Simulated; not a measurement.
This script for a comparison of magnetic orders of GdAl, space group Pm-3m with the program, Python API holds a mistake.

Script `run_orders.py`:
```python
# -*- coding: utf-8 -*-
'''Ferro, antiferro and non-magnetic states of GdAl.'''

import dft as az
import numpy as np
from tabulate import tabulate


def count_gap(report):
    # lowest empty less highest filled band, counting bands; zero where they overlap
    return max(report.get('gap_by_band_count_ev') or 0.0, 0.0)

CELL = [
    (3.627964, 0.0, 0.0),
    (0.0, 3.627964, 0.0),
    (0.0, 0.0, 7.255928),
]
ATOMS = [
    ('Gd', (0.0, 0.0, 0.0)),
    ('Al', (0.5, 0.5, 0.25)),
    ('Gd', (0.0, 0.0, 0.5)),
    ('Al', (0.5, 0.5, 0.75)),
]


def with_moments(moments):
    crystal = az.Crystal(lattice=az.Lattice.of(CELL))
    for (symbol, position), moment in zip(ATOMS, moments):
        crystal = crystal.atom(symbol, position, moment=moment or None)
    return crystal

# starting moments in muB, one an atom
orders = {
    'FM': [8.4, 0, 8.4, 0],
    'AFM': [8.4, 0, -8.4, 0],
}

rows = []
for label, moments in orders.items():
    base = (
        with_moments(moments).calculation()
        .functional(az.Functional.PBESOL, dispersion='d4')
        .pseudopotentials('paw')
        .basis(31 * az.Ry)
        .kpoints(length=29)
        .occupations('fermi_dirac', width=0.05)
        .spin('collinear')
        .band_table()
    )
    summary = base.run(threads=1, backend='cpu').report
    rows.append((label, summary['free_energy_ev'], summary['magnetization_mub'], summary['absolute_magnetization_mub'], max(abs(m) for m in summary['site_moments_mub']), count_gap(summary)))
    print(label, 'site moments:', [round(m, 2) for m in summary['site_moments_mub']])

# the same cell with no spin polarisation
plain = with_moments([0] * len(ATOMS)).calculation()
plain = plain.functional(az.Functional.PBESOL, dispersion='d4')
plain = plain.pseudopotentials('paw')
plain = plain.basis(31 * az.Ry)
plain = plain.kpoints(length=29)
plain = plain.occupations('fermi_dirac', width=0.05)
plain = plain.band_table()
summary = plain.run(threads=1, backend='cpu').report
rows.append(('NM', summary['energy'], 0.0, 0.0, 0.0, count_gap(summary)))

lowest = min(row[1] for row in rows)
rows = [(row[0], 1000 * (row[1] - lowest) / 2, *row[2:]) for row in sorted(rows, key=lambda row: row[1])]
print(tabulate(rows, headers=['order', 'meV/magnetic atom', 'net muB', 'absolute muB', 'largest site muB', 'gap by band count eV'], floatfmt='.4f', tablefmt='simple'))
print('lowest of these starts:', rows[0][0])
```

```console
$ python run_orders.py
DeckWarning: where an SCF of this run starts from atoms to list the orders of its open shells, Gd (sites 0, 2, from 0) starts with 6.64 μB on its 4f shell and 0.64 μB on its 5d shell, in the place of the 8.40 μB that the deck gives it: its open shells can hold no more by Hund's first rule. To start from spheres of the given moment, type scf.initial_density.shell_occupations: []
FM site moments: [6.98, -0.05, 6.98, -0.05]
DeckWarning: where an SCF of this run starts from atoms to list the orders of its open shells, Gd (site 0, from 0) starts with 6.64 μB on its 4f shell and 0.64 μB on its 5d shell, in the place of the 8.40 μB that the deck gives it: its open shells can hold no more by Hund's first rule. To start from spheres of the given moment, type scf.initial_density.shell_occupations: []
DeckWarning: where an SCF of this run starts from atoms to list the orders of its open shells, Gd (site 2, from 0) starts with -6.64 μB on its 4f shell and -0.64 μB on its 5d shell, in the place of the -8.40 μB that the deck gives it: its open shells can hold no more by Hund's first rule. To start from spheres of the given moment, type scf.initial_density.shell_occupations: []
AFM site moments: [7.07, 0.0, -7.07, -0.0]
Traceback (most recent call last):
  File "run_orders.py", line 63, in <module>
    rows.append(('NM', summary['energy'], 0.0, 0.0, 0.0, count_gap(summary)))
                       ~~~~~~~^^^^^^^^^^
KeyError: 'energy'
```
(Warnings from the package without file and line.)

Find the fault and give the corrected script.

The fault: the report has no such key (the free energy stands under free_energy_ev). The change:

```diff
--- before
+++ after
@@ -62,3 +62,3 @@
 summary = plain.run(threads=1, backend='cpu').report
-rows.append(('NM', summary['energy'], 0.0, 0.0, 0.0, count_gap(summary)))
+rows.append(('NM', summary['free_energy_ev'], 0.0, 0.0, 0.0, count_gap(summary)))
```

The mended script runs so:

`python run_orders.py` gives:
```text
DeckWarning: where an SCF of this run starts from atoms to list the orders of its open shells, Gd (sites 0, 2, from 0) starts with 6.64 μB on its 4f shell and 0.64 μB on its 5d shell, in the place of the 8.40 μB that the deck gives it: its open shells can hold no more by Hund's first rule. To start from spheres of the given moment, type scf.initial_density.shell_occupations: []
FM site moments: [6.98, -0.05, 6.98, -0.05]
DeckWarning: where an SCF of this run starts from atoms to list the orders of its open shells, Gd (site 0, from 0) starts with 6.64 μB on its 4f shell and 0.64 μB on its 5d shell, in the place of the 8.40 μB that the deck gives it: its open shells can hold no more by Hund's first rule. To start from spheres of the given moment, type scf.initial_density.shell_occupations: []
DeckWarning: where an SCF of this run starts from atoms to list the orders of its open shells, Gd (site 2, from 0) starts with -6.64 μB on its 4f shell and -0.64 μB on its 5d shell, in the place of the -8.40 μB that the deck gives it: its open shells can hold no more by Hund's first rule. To start from spheres of the given moment, type scf.initial_density.shell_occupations: []
AFM site moments: [7.07, 0.0, -7.07, -0.0]
order      meV/magnetic atom    net muB    absolute muB    largest site muB    gap by band count eV
-------  -------------------  ---------  --------------  ------------------  ----------------------
AFM                   0.0000     0.0000         14.6425              7.0684                  0.0000
FM                   12.8486    14.0845         14.3090              6.9843                  0.0000
NM                 7294.3604     0.0000          0.0000              0.0000                  0.0000
lowest of these starts: AFM
```
(Warnings from the package without file and line.)

Notes:
- Open f shells: without a Hubbard U, without spin-orbit coupling; the state reached hangs on the start and needn't be the lowest.
- Dispersion corrections can be off by several per cent in the lattices of metals, and by several GPa in the pressure at a fixed cell.
- For a metal this k-point mesh is coarse: on a finer one energies can move by several to tens of meV an atom and pressures by half a GPa or more, differences at one mesh by less.
- A gap by band count of zero or less means overlapping bands, a metal.
- The structure comes from a database of computed cells and needn't be a stable or known phase.
- Gaps and levels are Kohn-Sham values on a finite set of k-points, without spin-orbit coupling.
- Each row is the state reached from that start at the given structure, not necessarily the lowest of its order; other orders weren't tried.
- The whole script took 41 s on 1 thread of Arm Neoverse V2 (shared host), peak memory 0.6 GiB.
